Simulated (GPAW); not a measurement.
Input of a GPAW 26.7.0 run:

run.py

```python
from ase import Atoms
from ase.filters import FrechetCellFilter
from ase.io import write
from ase.optimize import BFGS
from ase.units import GPa
from gpaw import GPAW, PW, setup_paths

setup_paths.insert(0, '.')

atoms = Atoms(['Al'],
              cell=[[0.0, 2.024805, 2.024805],
                    [2.024805, 0.0, 2.024805],
                    [2.024805, 2.024805, 0.0]],
              scaled_positions=[[0.0, 0.0, 0.0]],
              pbc=True)

calc = GPAW(mode=PW(600),
            xc='PBEsol',
            kpts={'size': (11, 11, 11), 'gamma': True},
            occupations={'name': 'fermi-dirac', 'width': 0.05},
            nbands=7,
            convergence={'density': 1e-05, 'forces': 0.0001},
            maxiter=150,
            txt='gpaw.txt')
atoms.calc = calc
opt = BFGS(FrechetCellFilter(atoms, scalar_pressure=30 * GPa), trajectory='relax.traj', logfile='-')
done = opt.run(fmax=0.02, steps=60)
calc.write('gs.gpw')
write('result.traj', atoms)
print('Converged:', done)
print('Cell:', atoms.cell.cellpar().round(4))
print('Volume:', round(atoms.get_volume(), 4))
print(atoms.get_scaled_positions().round(5))
```

Potentials or basis: PAW data sets generated in the run's folder for this functional, pw.

Launch:

```console
$ gpaw-setup -f PBEsol Al
$ OMP_NUM_THREADS=1 python run.py
```

(1) Predict the space group after relaxing (to 0.05 Å).

(2) Predict the relaxed cell.

## Answers

(1) Fm-3m (No. 225).

(2) a = 2.639 Å, b = 2.639 Å, c = 2.639 Å, α = 60.00°, β = 60.00°, γ = 60.00°.

Caveat: the real-space grid changes only in steps as the cell moves.

A run of the PBEsol cell relaxation behind this took 24 s of wall time on one thread of Intel Xeon Platinum 8375C (Ice Lake). The host was shared with other jobs.
